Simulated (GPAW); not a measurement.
The system is SiC (Moissanite 3C).

```
Si C
1.0
     0.00000    2.17900    2.17900
     2.17900    0.00000    2.17900
     2.17900    2.17900    0.00000
Si C
1 1
Direct
  0.00000 0.00000 0.00000
  0.75000 0.75000 0.75000
```

- Program: GPAW 26.7.0
- Task: relaxation of cell and atoms
- Functional: PBE
- Potentials or basis: GPAW PAW data sets (gpaw-data 1.2.1)
- Cutoff: 800 eV
- Basis: pw
- k mesh: 10 × 10 × 10
- Occupations: fermi-dirac, width 0.05 eV
- Spin: no spin polarisation

At the start: pressure 4.5 GPa; volume 10.35 Å³/atom.

**Question.** Where does the relaxation end?

**Answer.** Over 3 steps the energy falls by 3.3 meV/atom and the volume is 10.56 Å³/atom (+2.0 %); space group F-43m (No. 216, to 0.05 Å).

The path:
| step | energy change (eV) | largest force (eV/Å) | pressure (GPa) | volume (Å³) |
| --- | --- | --- | --- | --- |
| 1 | 0.0000 | 0.0000 | 4.51 | 20.69 |
| 2 | -0.0033 | 0.0000 | 3.09 | 20.82 |
| 3 | -0.0065 | 0.0000 | 0.06 | 21.11 |

Final structure:
```
CELL_PARAMETERS angstrom
0.00000 2.19363 2.19363
2.19363 0.00000 2.19363
2.19363 2.19363 0.00000
ATOMIC_POSITIONS crystal
Si 0.00000 0.00000 0.00000
C 0.75000 0.75000 0.75000
```

Caveat: the real-space grid changes only in steps as the cell moves.

Time and hardware: the PBE cell relaxation behind this (2 atoms in its input) took 28 s of wall time on one thread of Arm Neoverse V2. The host was shared with other jobs.
